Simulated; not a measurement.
The calculation used DFT PBE, scalar-relativistic, plane waves, PAW. All cells share a 420 eV cutoff and Γ-centred k meshes spaced about 0.3 Å⁻¹ or finer (0.25 for metals, 2π included). No spin polarisation.

This relaxed KMgF₃ cell comes from a structure search over trial cells.

```yaml
crystal:
  lattice:
    - [4.05516, 0.00000, 0.00000]
    - [0.00000, 4.05516, 0.00000]
    - [0.00000, 0.00000, 4.05516]
  atoms:
    - { symbol: K, position: [0.50000, 0.50000, 0.50000] }
    - { symbol: Mg, position: [0.00000, 0.00000, 0.00000] }
    - { symbol: F, position: [0.50000, 0.00000, 0.00000] }
    - { symbol: F, position: [0.00000, 0.50000, 0.00000] }
    - { symbol: F, position: [0.00000, 0.00000, 0.50000] }
```

Problem. Is this structure dynamically stable?

Solution. As far as tested, yes. The phonons on a 2×2×2 q mesh of the computed 5-atom cell show no imaginary mode. After random moves of the atoms it relaxes back. The optical modes at Γ run from 139 to 421 cm⁻¹ without the long-range field that lifts LO modes in polar insulators, and the highest mode on the mesh lies at 474 cm⁻¹. The cell is of the cubic perovskite type. K has 12 F at 2.87 Å and 8 Mg at 3.51 Å; around Mg lie 6 F at 2.03 Å and 8 K at 3.51 Å; around F lie 2 Mg at 2.03 Å, 4 K at 2.87 Å and 8 F at 2.87 Å. It has the structure into which a cell as deposited in COD relaxes.

Wall time of the runs, where recorded: PBE cell relaxation (2 runs, 5 atoms), 13 to 35 s each on one thread; PBE phonon run, 3.1 min on 3 threads. They ran on Arm Neoverse N1. The times give a sense of scale, and aren't a controlled comparison. The hosts were shared, so the times are rough. The program was a development build.
